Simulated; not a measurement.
Here is a calculation.

Contents of input.yaml:

```yaml
crystal:
  lattice:
    - [2.8795009639, 0.0, 0.0]
    - [0.039072758, 2.8792794796, 0.0]
    - [0.0174953863, 0.0172449008, 5.1763391994]
  atoms:
    - { symbol: Cu, position: [0.0, 0.5, 0.0] }
    - { symbol: Cu, position: [0.5, 0.0, 0.5] }
    - { symbol: O, position: [0.99842397, 0.00167178, 0.7498871] }
    - { symbol: O, position: [0.00157603, 0.99832822, 0.2501129] }
hamiltonian:
  xc: pbe
  pseudopotentials: { kind: paw }
kpoints:
  mp_grid: { grid: [9, 9, 5] }
scf:
  occupations: { method: fermi_dirac, width: 0.05 }
output:
  forces: true
  stress: true
  eigenvalues: true
  write_density: true
  write_potential: true
  elf: true
  volumetric_format: npy
relax:
  f_tol: 0.01
  max_steps: 40
  cell: { stress_tol: 0.05 }
```

Potentials or basis: built-in PAW.

Command:

```sh
$ dft run input.yaml --threads 2 --pin off --max-ram 5632MiB --backend cpu --events-out ev --progress --plain --runs-dir out
```

(1) What does it give for the relaxed cell?

(2) Predict the space group after relaxing (to 0.05 Å).

(3) Estimate the relaxed volume.

(4) Predict the band gap on the k mesh.

Results:

(1) a = 2.950 Å, b = 2.950 Å, c = 5.149 Å, α = 89.96°, β = 89.96°, γ = 89.85°.

(2) P4_2/mmc (No. 131).

(3) 11.20 Å³/atom.

(4) none (metal or under the smearing width).

Caveat: the pressure holds a Pulay correction of +0.6 GPa for the finite cutoff; the run has no spin polarisation; semilocal functionals often make such compounds metallic where correlation or magnetic order opens a gap, which also shifts bond lengths.

Cost: a run of the PBE cell relaxation behind this (4 atoms in its input) needed 61 s (wall time) on 2 threads of Arm Neoverse V1, with a peak memory of 0.49 GiB. The host was shared, and the program was a development build.
